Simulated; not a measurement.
Polymorphs of ZrBi2

These are results of DFT PBE, scalar-relativistic, plane waves, PAW, not measurements. Settings: cutoff 420 eV, Γ-centred meshes no coarser than 0.19 Å⁻¹ for metals and 0.3 Å⁻¹ for insulators (2π included), Gaussian smearing.

All energies are static (0 K, no zero-point motion). Larger cells and other orderings weren't all tried, so the list isn't exhaustive. For metals, differences of a few meV/atom aren't resolved. Spin–orbit coupling is left out. No run is spin-polarised.

```json
{"#": "1", "started from": "database cell", "space group": "Pnnm (No. 58)", "atoms": "24", "V (Å³/atom)": "27.6", "ΔE (meV/atom)": "0", "gap on mesh (eV)": "0.00"}
{"#": "2", "started from": "MoSi2 (C11b) type", "space group": "I4/mmm (No. 139)", "atoms": "3", "V (Å³/atom)": "26.4", "ΔE (meV/atom)": "56", "gap on mesh (eV)": "0.00"}
{"#": "3", "started from": "fluorite type", "space group": "Fm-3m (No. 225)", "atoms": "3", "V (Å³/atom)": "31.8", "ΔE (meV/atom)": "352", "gap on mesh (eV)": "0.00"}
```

The lowest structure: Space group Pnnm (No. 58), orthorhombic, a = 10.391 Å, b = 15.675 Å, c = 4.063 Å. Zr on Wyckoff site g (4 atoms of the primitive cell) is coordinated by 8 Bi at 3.10–3.22 Å and 1 Zr at 3.39 Å; around Zr on Wyckoff site g (4 atoms of the primitive cell) lie 8 Bi at 3.05–3.18 Å; Bi on Wyckoff site g (4 atoms of the primitive cell) has 3 Zr at 3.12–3.18 Å and 3 Bi at 3.12–3.23 Å; Bi on Wyckoff site g (4 atoms of the primitive cell) has 3 Zr at 3.10–3.14 Å and 2 Bi at 3.31 Å; Bi on Wyckoff site g (4 atoms of the primitive cell) is coordinated by 4 Zr at 3.09–3.22 Å and 4 Bi at 3.23–3.31 Å. Its energy against the elements is -0.30 eV/atom. Formation energies are uncorrected and refer to the lowest elemental structures computed at the same level.

```xyz
24
Lattice="10.3908 0.0000 0.0000 0.0000 15.6749 0.0000 0.0000 0.0000 4.0625" Properties=species:S:1:pos:R:3 pbc="T T T"
Zr    6.8896   15.5818    2.0313
Zr    3.5012    0.0932    2.0313
Zr    1.6942    7.9306    0.0000
Zr    8.6966    7.7443    0.0000
Zr   10.1599   11.7734    0.0000
Zr    0.2309    3.9015    0.0000
Zr    4.9645   11.7390    2.0313
Zr    5.4263    3.9359    2.0313
Bi    9.1112   14.7798    0.0000
Bi    1.2796    0.8951    0.0000
Bi    3.9158    8.7326    2.0313
Bi    6.4750    6.9423    2.0313
Bi    6.8002   10.1993    0.0000
Bi    3.5906    5.4756    0.0000
Bi    1.6048   13.3130    2.0313
Bi    8.7860    2.3619    2.0313
Bi    7.9595   12.5413    2.0313
Bi    2.4313    3.1336    2.0313
Bi    2.7641   10.9711    0.0000
Bi    7.6267    4.7039    0.0000
Bi   10.2593    9.4962    2.0313
Bi    0.1315    6.1787    2.0313
Bi    5.0639   14.0161    0.0000
Bi    5.3269    1.6588    0.0000
```

The second: Space group I4/mmm (No. 139), tetragonal, a = 3.942 Å, c = 10.176 Å. Around Zr lie 8 Bi at 3.20 Å, 2 Bi at 3.51 Å and 4 Zr at 3.94 Å; around Bi lie 1 Bi at 3.16 Å, 4 Zr at 3.20 Å, 4 Bi at 3.39 Å, 1 Zr at 3.51 Å and 4 Bi at 3.94 Å.

(1) At what pressure would number 2, the only denser structure, take over if both were incompressible?

Results:

(1) ΔE/ΔV is 56 meV/atom over 27.57 − 26.36 Å³/atom, about 7.5 GPa. This crude estimate ignores compression.

Time and hardware: 7 of the runs behind this (inputs of 2 to 24 atoms) took 11 s to 19 min of wall time each (median 36 s), on 1 to 4 threads of Arm Neoverse V2 or Intel Xeon 6975P-C (Granite Rapids), where recorded. Launch command of the longest: `dft run input.yaml --threads 4 --pin off --max-ram 10240MiB --backend cpu --events-out ev --progress --plain --runs-dir out`. Some hosts were shared, and the program was a development build.
